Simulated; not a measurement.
# ²³Na fingerprints of the forms of NaTiPO5

All values are calculated (DFT, PBE, plane waves and PAW, scalar-relativistic, 420 eV cutoff), not measured. Q(²³Na) = 104.0 mb, I = 3/2. The cells come from the Materials Project (computed, not necessarily observed phases), with the atoms as given. Forces reach 0.3 eV/Å in them. Spin–orbit coupling is left out.

(1) A calculated ²³Na parameter set reads: |C_Q| = 2.77 MHz, η = 0.63. Which structure does it belong to?
A.
NaTiPO5
Space group P2_1/c (No. 14); a = 6.7261, b = 8.5828, c = 7.2103 Å, β = 115.39°.

| site | Wyckoff | site symmetry | x | y | z |
| --- | --- | --- | --- | --- | --- |
| Na | 4e | 1 | 0.7505 | 0.0790 | 0.2275 |
| Ti | 4e | 1 | 0.7515 | 0.7427 | 0.9831 |
| P | 4e | 1 | 0.2504 | 0.5706 | 0.7506 |
| O13 | 4e | 1 | 0.7523 | 0.6824 | 0.7520 |
| O17 | 4e | 1 | 0.3373 | 0.4667 | 0.6234 |
| O21 | 4e | 1 | 0.1590 | 0.4687 | 0.8751 |
| O25 | 4e | 1 | 0.0695 | 0.8180 | 0.1042 |
| O29 | 4e | 1 | 0.4365 | 0.8217 | 0.3992 |
B.
NaTiPO5
Space group Pnma (No. 62); a = 7.4963, b = 6.5478, c = 7.8170 Å.

| site | Wyckoff | site symmetry | x | y | z |
| --- | --- | --- | --- | --- | --- |
| Na | 4a | -1 | 0.0000 | 0.0000 | 0.0000 |
| Ti | 4c | .m. | 0.1649 | 0.2500 | 0.2850 |
| P | 4c | .m. | 0.1253 | 0.7500 | 0.3923 |
| O13 | 4c | .m. | 0.0536 | 0.2500 | 0.5074 |
| O14 | 4c | .m. | 0.1077 | 0.7500 | 0.8286 |
| O15 | 8d | 1 | 0.1353 | 0.5589 | 0.2759 |
| O17 | 4c | .m. | 0.2143 | 0.2500 | 0.0207 |

Results:

(1) B. NaTiPO5 in Pnma gives |C_Q| = 2.77 MHz, η = 0.63; there Na has 6 O at 2.26–2.41 Å. NaTiPO5 in P2_1/c gives |C_Q| = 3.44 MHz, η = 0.75; there Na has 7 O at 2.25–2.83 Å; also 1 O at 3.23 Å.

Of two timed runs behind this (inputs of 32 atoms), the shorter needed 20 s of wall time and the longer 1.9 min, on one thread of AMD EPYC 9R45 (Zen 5) or Arm Neoverse V1. Launch command: `dft run input.yaml --threads 1 --pin off --max-ram 2560MiB --backend cpu --events-out ev --progress --plain --runs-dir out`. The hosts were shared with other jobs. The program was a development build.
